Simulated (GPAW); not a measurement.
**TmAs in GPAW: convergence with convergence criteria**

TmAs:

```
Tm As
1.0
     0.00000    2.85550    2.85550
     2.85550    0.00000    2.85550
     2.85550    2.85550    0.00000
Tm As
1 1
Direct
  0.00000 0.00000 0.00000
  0.50000 0.50000 0.50000
```

| Item | Value |
| --- | --- |
| Program | GPAW 26.7.0 |
| Task | convergence study |
| Functional | PBE |
| Potentials or basis | GPAW PAW data sets (gpaw-data 1.2.1) |
| Cutoff | 800 eV |
| Basis | pw |
| k mesh | 6 × 6 × 6 |
| Occupations | fermi-dirac, width 0.05 eV |
| Spin | collinear spin, ferromagnetic start |
| Starting moments | [2.0, 0.0] μB |

These are the settings of the first run; the series varies convergence criteria, with any setting tied to it.

Hardware: 1 thread of Arm Neoverse V1, with other jobs on the host.

| convergence criteria | energy less the tightest run, at zero smearing (meV/atom) | pressure (GPa) | SCF cycles | CPU time (s) | peak memory (GiB) |
| --- | --- | --- | --- | --- | --- |
| density=0.001 energy=0.01 eigenstates=0.0001 | 0.03 | 4.46 | 15 | 77 | 0.23 |
| default | 0.00 | 4.36 | 17 | 91 | 0.23 |
| density=1e-05 energy=1e-05 | 0.00 | 4.36 | 19 | 98 | 0.23 |
| density=1e-05 forces=0.0001 | 0.00 | 4.36 | 20 | 100 | 0.23 |
| density=1e-06 energy=1e-06 eigenstates=1e-10 | 0.00 | 4.36 | 21 | 110 | 0.23 |

Against the tightest run, the energy stays within 1 meV/atom from density=0.001 energy=0.01 eigenstates=0.0001 on; the pressure stays within 0.1 GPa from density=0.001 energy=0.01 eigenstates=0.0001 on. The tightest run that finished is the yardstick and may itself not be fully converged.

Caveat, for the tightest run too: one-centre terms of the f shell are cut off; the magnetic or orbital state may not be the lowest. The state reached can hang on the start; a lower one may exist.
